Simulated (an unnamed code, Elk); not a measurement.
**Al: Kohn–Sham core eigenvalues**

```yaml
crystal:
  lattice:
    - [0.00000, 2.02398, 2.02398]
    - [2.02398, 0.00000, 2.02398]
    - [2.02398, 2.02398, 0.00000]
  atoms:
    - { symbol: Al, position: [0.00000, 0.00000, 0.00000] }
```

The cell is COD entry 4313206, as deposited and not checked against the literature; nothing was relaxed.

The calculation used DFT, PBE, all-electron APW+lo, Dirac cores, scalar-relativistic bands (Elk 11.2.3 with local patches).

Sampling and basis: a Γ-centred 12×12×12 k mesh, Fermi–Dirac smearing of 0.0272 eV, R·Kmax = 8 on the mean sphere radius, lmax = 10, no spin polarisation; local orbitals for empty d or f shells were added to the species files; the unnamed code's LAPW agrees with Elk's plain run of this crystal in finding no gap (where the two part, Elk's levels and gaps are left out).

Levels are Kohn–Sham eigenvalues in eV below the Fermi level. Cores are solved by the Dirac equation on point nuclei, without Breit or QED terms; the bands are scalar-relativistic. These are initial-state values: measured binding energies are usually larger (except deep s levels of the heaviest atoms), while splittings and shifts carry over better.

(1) List the core levels of Al.

Shifts from these values (positive: deeper below the Fermi level) under changes of the run:

```csv
change,Al 1s (eV),Al 2s (eV)
volume scaled by 0.96,-0.10,-0.07
volume scaled by 0.99,-0.02,-0.02
volume scaled by 1.02,+0.05,+0.03
volume scaled by 1.06,+0.13,+0.09
volume scaled by 0.94,-0.14,-0.10
volume scaled by 0.98,-0.05,-0.03
volume scaled by 1.01,+0.02,+0.02
volume scaled by 1.04,+0.09,+0.06
```

Answers

(1) 1s 1506.12, 2s 103.31.

Wall-clock times: unnamed code, 3.3 s on one thread of Intel Xeon Platinum 8488C (Sapphire Rapids). The hosts were shared, and the unnamed code was a development build.
